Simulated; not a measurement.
Write the native input for the program that does the following.

```
Task                : atomic charges
Functional          : r2SCAN-PBE
Potentials or basis : all-electron LAPW, scalar-relativistic
Cutoff              : 623 eV (chosen from the basis error)
Basis error allowed : 0.001 eV/atom
k mesh              : 13 × 13 × 13
Occupations         : fixed
Spin                : no spin polarisation
```

The system is C.

```xyz
2
Lattice="0.0000 1.7834 1.7834 1.7834 0.0000 1.7834 1.7834 1.7834 0.0000" Properties=species:S:1:pos:R:3 pbc="T T T"
C     2.6817    2.6934    2.7819
C     1.8713    1.5948    1.7565
```

This isn't the form of C at room conditions, which is graphite.

The cell isn't the ideal one: atoms moved at random, drawn with an rms of 0.15 Å.

These files were run (other wordings do the same):

input.yaml

```yaml
crystal:
  lattice:
    - [0.0, 1.78337, 1.78337]
    - [1.78337, 0.0, 1.78337]
    - [1.78337, 1.78337, 0.0]
  atoms:
    - { symbol: C, position_ang: [2.6816730861, 2.6933826935, 2.7819323641] }
    - { symbol: C, position_ang: [1.8713329419, 1.594805373, 1.7565320649] }
kpoints:
  mp_grid: { grid: [13, 13, 13] }
scf:
  occupations: { method: fixed }
hamiltonian:
  xc: { exchange: r2scan, correlation: pbe }
  pseudopotentials: { kind: all_electron, lapw: { basis_error: 0.001 } }
output:
  forces: true
  stress: true
  eigenvalues: true
  populations: true
```

Potentials or basis: all-electron LAPW, scalar-relativistic.

Run with:

```sh
$ dft run input.yaml --threads 1 --pin off --max-ram 3072MiB --backend cpu --events-out ev --progress --plain --runs-dir out
```

It gave:

| Property | Result |
| --- | --- |
| Pressure | 25.0 GPa |
| Largest force | 13.307 eV/Å |
| Band gap on the k mesh | none (metal or under the smearing width) |

It took 83 s on 1 thread of Intel(R) Xeon(R) Platinum 8375C CPU @ 2.90GHz (Ice Lake), on a shared host, peak memory 1.1 GiB.
